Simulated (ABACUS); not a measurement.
# NaTiO2 (R-3m) in ABACUS: further runs, part 2 of 2

ABACUS 3.10.1. Earlier steps stand in the parts before.

### Step 3. Single point, r2SCAN+U

File run_abacus.py:

```python
"""ABACUS run from a structure file: ASE reads it, the script writes STRU, KPT and INPUT."""
import re
import subprocess
from ase.io import read
from ase.units import Bohr

atoms = read("POSCAR")
atoms = atoms[(-atoms.numbers).argsort(kind="stable")]  # ABACUS lists atoms element by element
pseudo = {'Ti': 'Ti_ONCV_PBE-1.2.upf', 'Na': 'Na_ONCV_PBE-1.2.upf', 'O': 'O_ONCV_PBE-1.2.upf'}
orbital = {'Ti': 'Ti_confined-atom_7au_3s2p2d1f.orb', 'Na': 'Na_confined-atom_9au_3s2p1d.orb', 'O': 'O_confined-atom_6au_2s2p1d.orb'}
magmoms = None
kmesh = [5, 5, 5]
params = {
    'suffix': 'NaTiO2',
    'calculation': 'scf',
    'basis_type': 'lcao',
    'pseudo_dir': './',
    'orbital_dir': './',
    'symmetry': -1,
    'dft_functional': 'MGGA_X_R2SCAN+MGGA_C_R2SCAN',
    'ecutwfc': 100,
    'pseudo_rcut': 7,
    'nspin': 1,
    'nbands': 21,
    'ks_solver': 'genelpa',
    'smearing_method': 'fd',
    'smearing_sigma': 0.00367493,
    'scf_thr': 1e-06,
    'scf_nmax': 120,
    'mixing_type': 'broyden',
    'mixing_beta': 0.2,
    'cal_force': 1,
    'cal_stress': 1,
    'mixing_tau': 1,
    'dft_plus_u': 1,
    'orbital_corr': '2 -1 -1',
    'hubbard_u': '6 0 0',
    'mixing_restart': 0.0005,
    'mixing_dmr': 1,
    'out_mul': 1,
    'out_chg': 1,
}

symbols = atoms.get_chemical_symbols()
elements = list(dict.fromkeys(symbols))
lines = ["ATOMIC_SPECIES"] + [f"{e} {atoms.get_masses()[symbols.index(e)]:.4f} {pseudo[e]}" for e in elements]
if orbital:
    lines += ["", "NUMERICAL_ORBITAL"] + [orbital[e] for e in elements]
lines += ["", "LATTICE_CONSTANT", f"{1 / Bohr:.10f}", "", "LATTICE_VECTORS"]
lines += [" ".join(f"{x:.10f}" for x in v) for v in atoms.cell]
lines += ["", "ATOMIC_POSITIONS", "Direct"]
for e in elements:
    lines += ["", e, "0.0", str(symbols.count(e))]
    for i, p in enumerate(atoms.get_scaled_positions(wrap=False)):
        if symbols[i] == e:
            mag = "" if magmoms is None else " mag " + " ".join(str(x) for x in (magmoms[i] if isinstance(magmoms[i], list) else [magmoms[i]]))
            lines.append(" ".join(f"{x:.10f}" for x in p) + " 1 1 1" + mag)
open("STRU", "w").write("\n".join(lines) + "\n")
open("KPT", "w").write("K_POINTS\n0\nGamma\n%d %d %d 0 0 0\n" % tuple(kmesh))
open("INPUT", "w").write("INPUT_PARAMETERS\n" + "".join(f"{k:<20s}{v}\n" for k, v in params.items()))

done = subprocess.run(['mpirun', '-np', '4', 'abacus'])
if done.returncode:
    raise SystemExit(done.returncode)
log = open("OUT.NaTiO2/running_scf.log").read()
print("final energy (eV):", re.findall(r"FINAL_ETOT_IS (\S+)", log))
```

File POSCAR:

```
NaTiO2
1.0
    1.5065914500      0.8698309792      5.3990454898
   -1.5065914500      0.8698309792      5.3990454898
    0.0000000000     -1.7396619584      5.3990454898
Ti Na O
1 1 2
Direct
    0.5000000000      0.5000000000      0.5000000000
    0.0000000000      0.0000000000      0.0000000000
    0.2361963900      0.2361963900      0.2361963900
    0.7638036100      0.7638036100      0.7638036100
```

Potentials or basis: SG15 ONCV 1.2 PBE, DZP LCAO (the cutoffs set its grid).

Command:

```
$ OMP_NUM_THREADS=1 python run_abacus.py > log
```

running log:

```text
ABACUS v3.10.1

               Atomic-orbital Based Ab-initio Computation at UStc

 ------------------------------------------------------------------------------------

 READING GENERAL INFORMATION
                           global_out_dir = OUT.NaTiO2/
                           global_in_card = INPUT
                               pseudo_dir = ./
                              orbital_dir = ./
                                    DSIZE = 4
                                    GSIZE = 1

 READING UNITCELL INFORMATION
                                    ntype = 3
                  lattice constant (Bohr) = 1.88973
              lattice constant (Angstrom) = 1

 READING ATOM TYPE 1
                               atom label = Ti
                      L=0, number of zeta = 3
                      L=1, number of zeta = 2
                      L=2, number of zeta = 2
                      L=3, number of zeta = 1
             number of atom for this type = 1

 READING ATOM TYPE 2
                               atom label = Na
                      L=0, number of zeta = 3
                      L=1, number of zeta = 2
                      L=2, number of zeta = 1
             number of atom for this type = 1

 READING ATOM TYPE 3
[... 649 lines left out ...]
 E_one_elec     -94.7126855225       -1288.6321959886
 E_Hartree      62.1220466921        845.2138064342
 E_xc           -41.4213804932       -563.5667937337
 E_Ewald        -190.8032841657      -2596.0118617670
 E_entropy(-TS) -0.0011370799        -0.0154707655
 E_descf        0.0000000000         0.0000000000
 E_exx          0.0000000000         0.0000000000
 E_Fermi        0.9598265377         13.0591100048
----------------------------------------------------------

 charge density convergence is achieved
 final etot is -3602.07267780923 eV
 EFERMI = 13.05911000477 eV

 STATE ENERGY(eV) AND OCCUPATIONS    NSPIN == 1
 1/125 kpoint (Cartesian) = 0.00000 0.00000 0.00000 (1206 pws)
       1     -50.277893       0.016000
       2     -43.042302       0.016000
       3     -25.299381       0.016000
       4     -25.063151       0.016000
       5     -25.063151       0.016000
       6     -13.366563       0.016000
[... 128 lines left out ...]
      20      15.526060       0.000000
      21      16.385340       0.000000

[... levels at 119 further k points ...]

 correction force for each atom along direction 1 is 0.000000
 correction force for each atom along direction 2 is -0.000000
 correction force for each atom along direction 3 is 0.000000
------------------------------------------------------------------------------------------
 TOTAL-FORCE (eV/Angstrom)
------------------------------------------------------------------------------------------
                       Ti1         0.0000000000         0.0000000000         0.0000000000
                       Na1         0.0000000000         0.0000000000         0.0000000000
                        O1         0.0000000000         0.0000004727         0.3197447489
                        O2         0.0000000000        -0.0000004727        -0.3197447489
------------------------------------------------------------------------------------------

----------------------------------------------------------------
 TOTAL-STRESS (KBAR)
----------------------------------------------------------------
        60.2698368371        -0.0000052432         0.0000044849
        -0.0000052432        60.2699423461         0.0000466647
         0.0000044849         0.0000466647        62.9447969995
----------------------------------------------------------------
 TOTAL-PRESSURE: 61.161525 KBAR

 --------------------------------------------
 !FINAL_ETOT_IS -3602.0726778092275708 eV
 --------------------------------------------
```

STRU:

```text
ATOMIC_SPECIES
Ti 47.8670 Ti_ONCV_PBE-1.2.upf
Na 22.9898 Na_ONCV_PBE-1.2.upf
O 15.9990 O_ONCV_PBE-1.2.upf

NUMERICAL_ORBITAL
Ti_confined-atom_7au_3s2p2d1f.orb
Na_confined-atom_9au_3s2p1d.orb
O_confined-atom_6au_2s2p1d.orb

LATTICE_CONSTANT
1.8897261258

LATTICE_VECTORS
1.5065914500 0.8698309792 5.3990454898
-1.5065914500 0.8698309792 5.3990454898
0.0000000000 -1.7396619584 5.3990454898

ATOMIC_POSITIONS
Direct

Ti
0.0
1
0.5000000000 0.5000000000 0.5000000000 1 1 1

Na
0.0
1
0.0000000000 -0.0000000000 -0.0000000000 1 1 1

O
0.0
2
0.2361963900 0.2361963900 0.2361963900 1 1 1
0.7638036100 0.7638036100 0.7638036100 1 1 1
```

Results:

```yaml
Free_energy: -3602.0727 eV
Pressure: 6.1 GPa
Largest_force: 0.320 eV/Å
Band_gap_on_the_k_mesh: none (metal or under the smearing width)
Mulliken_charges: Ti +1.35; Na +0.80; O -1.08 e
```

Forces in eV/Å, atoms in the order of the input:
```
Ti   0.000  0.000  0.000
Na   0.000  0.000  0.000
O    0.000  0.000  0.320
O    0.000  0.000 -0.320
```

Eigenvalues of the final occupation matrices:
| site | spin | trace | eigenvalues |
| --- | --- | --- | --- |
| atom 1 Ti | 1 | 0.85 | 0.10 0.14 0.14 0.23 0.23 |

Caveat: the k mesh is coarse (spacing up to 0.49 Å⁻¹), so the values aren't converged; the atomic orbitals were generated for these runs and aren't a published set; Mulliken charges move with the basis; the potentials were made for another functional, which shifts forces and pressure; the basis of atomic orbitals isn't converged, which shifts pressures, moduli and gaps; an odd number of electrons without spin polarisation forces a metal; a magnetic or distorted state may lie lower; U without spin polarisation on a metal has little footing.

### Step 4. Single point, r2SCAN+U

Changes to run_abacus.py since step 3:

```diff
@@ -36,3 +36,3 @@
     'orbital_corr': '2 -1 -1',
-    'hubbard_u': '6 0 0',
+    'hubbard_u': '8 0 0',
     'mixing_restart': 0.0005,
@@ -41,2 +41,4 @@
     'out_chg': 1,
+    'out_pot': 2,
+    'out_elf': 1,
 }
```

POSCAR is that of step 3.

Potentials or basis: SG15 ONCV 1.2 PBE, DZP LCAO (the cutoffs set its grid).

Command:

```
$ OMP_NUM_THREADS=1 python run_abacus.py > log
```

running log:

```text
ABACUS v3.10.1

               Atomic-orbital Based Ab-initio Computation at UStc

 ------------------------------------------------------------------------------------

 READING GENERAL INFORMATION
                           global_out_dir = OUT.NaTiO2/
                           global_in_card = INPUT
                               pseudo_dir = ./
                              orbital_dir = ./
                                    DSIZE = 4
                                    GSIZE = 1

 READING UNITCELL INFORMATION
                                    ntype = 3
                  lattice constant (Bohr) = 1.88973
              lattice constant (Angstrom) = 1

 READING ATOM TYPE 1
[... 686 lines left out ...]
       6     -13.282855       0.016000
[... 128 lines left out ...]
      20      15.765877       0.000000
      21      16.769427       0.000000

[... levels at 119 further k points ...]

 correction force for each atom along direction 1 is -0.000000
 correction force for each atom along direction 2 is 0.000000
 correction force for each atom along direction 3 is 0.000000
------------------------------------------------------------------------------------------
 TOTAL-FORCE (eV/Angstrom)
------------------------------------------------------------------------------------------
                       Ti1         0.0000000000         0.0000000000         0.0000000000
                       Na1         0.0000000000         0.0000000000         0.0000000000
                        O1         0.0000000000         0.0000005447         0.4418856874
                        O2         0.0000000000        -0.0000005447        -0.4418856874
------------------------------------------------------------------------------------------

----------------------------------------------------------------
 TOTAL-STRESS (KBAR)
----------------------------------------------------------------
        92.3103610397        -0.0000231961         0.0000087697
        -0.0000231961        92.3108781357         0.0000990359
         0.0000087697         0.0000990359        77.5892615320
----------------------------------------------------------------
 TOTAL-PRESSURE: 87.403500 KBAR

 --------------------------------------------
 !FINAL_ETOT_IS -3600.7181996489339326 eV
 --------------------------------------------
```

INPUT:

```text
INPUT_PARAMETERS
suffix              NaTiO2
calculation         scf
basis_type          lcao
pseudo_dir          ./
orbital_dir         ./
symmetry            -1
dft_functional      MGGA_X_R2SCAN+MGGA_C_R2SCAN
ecutwfc             100
pseudo_rcut         7
nspin               1
nbands              21
ks_solver           genelpa
smearing_method     fd
smearing_sigma      0.00367493
scf_thr             1e-06
scf_nmax            120
mixing_type         broyden
mixing_beta         0.2
cal_force           1
cal_stress          1
mixing_tau          1
dft_plus_u          1
orbital_corr        2 -1 -1
hubbard_u           8 0 0
mixing_restart      0.0005
mixing_dmr          1
out_mul             1
out_chg             1
out_pot             2
out_elf             1
```

STRU:

```text
ATOMIC_SPECIES
Ti 47.8670 Ti_ONCV_PBE-1.2.upf
Na 22.9898 Na_ONCV_PBE-1.2.upf
O 15.9990 O_ONCV_PBE-1.2.upf

NUMERICAL_ORBITAL
Ti_confined-atom_7au_3s2p2d1f.orb
Na_confined-atom_9au_3s2p1d.orb
O_confined-atom_6au_2s2p1d.orb

LATTICE_CONSTANT
1.8897261258

LATTICE_VECTORS
1.5065914500 0.8698309792 5.3990454898
-1.5065914500 0.8698309792 5.3990454898
0.0000000000 -1.7396619584 5.3990454898

ATOMIC_POSITIONS
Direct

Ti
0.0
1
0.5000000000 0.5000000000 0.5000000000 1 1 1

Na
0.0
1
0.0000000000 -0.0000000000 -0.0000000000 1 1 1

O
0.0
2
0.2361963900 0.2361963900 0.2361963900 1 1 1
0.7638036100 0.7638036100 0.7638036100 1 1 1
```

Results:

```yaml
Free_energy: -3600.7182 eV
Pressure: 8.7 GPa
Largest_force: 0.442 eV/Å
Band_gap_on_the_k_mesh: none (metal or under the smearing width)
Mulliken_charges: Ti +1.38; Na +0.80; O -1.09 e
```

Forces on the atoms (eV/Å):
```
Ti   0.000  0.000  0.000
Na   0.000  0.000  0.000
O    0.000  0.000  0.442
O    0.000  0.000 -0.442
```

Eigenvalues of the final occupation matrices:
```tsv
site	spin	trace	eigenvalues
atom 1 Ti	1	0.82	0.08 0.13 0.13 0.24 0.24
```

Caveat: the k mesh is coarse (spacing up to 0.49 Å⁻¹), so the values aren't converged; the atomic orbitals were generated for these runs and aren't a published set; Mulliken charges move with the basis; the potentials were made for another functional, which shifts forces and pressure; the basis of atomic orbitals isn't converged, which shifts pressures, moduli and gaps; an odd number of electrons without spin polarisation forces a metal; a magnetic or distorted state may lie lower; U without spin polarisation on a metal has little footing.

### Step 5. The runs side by side

```csv
U,gap on the mesh (eV),pressure (GPa),largest force (eV/Å)
Ti d U = 4 eV,none,3.6,0.20
Ti d U = 6 eV,none,6.1,0.32
Ti d U = 8 eV,none,8.7,0.44
```

Alike in all rows: task single point; level r2SCAN+U; potentials or basis SG15 ONCV 1.2 PBE, DZP LCAO (the cutoffs set its grid); no spin polarisation; cell as given; k mesh 5 × 5 × 5; cutoff (eV) 1361; smearing fermi-dirac 0.05 eV; the mesh is coarse, so values aren't converged.

Caveats: all runs use coarse meshes; the atomic orbitals were generated for these runs and aren't a published set; the potentials were made for another functional, which shifts forces and pressure; the basis of atomic orbitals isn't converged, which shifts pressures, moduli and gaps; an odd number of electrons without spin polarisation forces a metal; a magnetic or distorted state may lie lower; U without spin polarisation on a metal has little footing.

Absolute energies hang on the potentials; compare differences alone.
